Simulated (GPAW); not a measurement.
## FePbO3 in GPAW: convergence with convergence criteria

Crystal: FePbO3.

```
Pb Fe O
1.0
     3.94754    0.00000    0.00000
     0.00000    3.94754    0.00000
     0.00000    0.00000    3.94754
Pb Fe O
1 1 3
Direct
  0.00000 0.00000 0.00000
  0.50000 0.50000 0.50000
  0.00000 0.50000 0.50000
  0.50000 0.00000 0.50000
  0.50000 0.50000 0.00000
```

Measurements of this composition are mostly on another form, of space group No. 63.

| Property | Result |
| --- | --- |
| Program | GPAW 26.7.0 |
| Task | convergence study |
| Functional | LDA |
| Potentials or basis | the program's PAW data sets (release 1.2.1) made for this functional |
| Cutoff | 800 eV |
| Basis | pw |
| k mesh | 4 × 4 × 4 |
| Occupations | fermi-dirac, width 0.05 eV |
| Spin | collinear spin, ferromagnetic start |
| Starting moments | [0.0, 3.0, 0.0, 0.0, 0.0] μB |

These are the settings of the first run; the series varies convergence criteria, with any setting tied to it.

Hardware: 1 thread of Arm Neoverse V1 (shared host).

```
                        convergence criteria  energy less the tightest run, at zero smearing (meV/atom)  pressure (GPa)  SCF cycles  CPU time (s)  peak memory (GiB)
density=0.001 energy=0.01 eigenstates=0.0001                                                       0.00          -19.17          10            47               0.22
                                     default                                                       0.00          -19.26          13            61               0.22
                  density=1e-05 energy=1e-05                                                       0.00          -19.26          15            67               0.22
                 density=1e-05 forces=0.0001                                                       0.00          -19.26          16            69               0.22
density=1e-06 energy=1e-06 eigenstates=1e-10                                                       0.00          -19.26          15            70               0.22
```

Against the tightest run, the energy stays within 1 meV/atom from density=0.001 energy=0.01 eigenstates=0.0001 on; the pressure stays within 0.1 GPa from density=0.001 energy=0.01 eigenstates=0.0001 on. The tightest run that finished is the yardstick and may itself not be fully converged.

Caveat, for the tightest run too: the k mesh is coarse (spacing up to 0.40 Å⁻¹), so the values aren't converged; so large a pressure means that the cell lies far from this level's equilibrium, or that cutoff or potentials fall short; a cell with one magnetic atom can't hold antiferromagnetic order, which such compounds often take; semilocal functionals often make such compounds metallic where correlation or magnetic order opens a gap, which also shifts bond lengths. Spin-orbit coupling is left out, which matters for the levels of Pb.
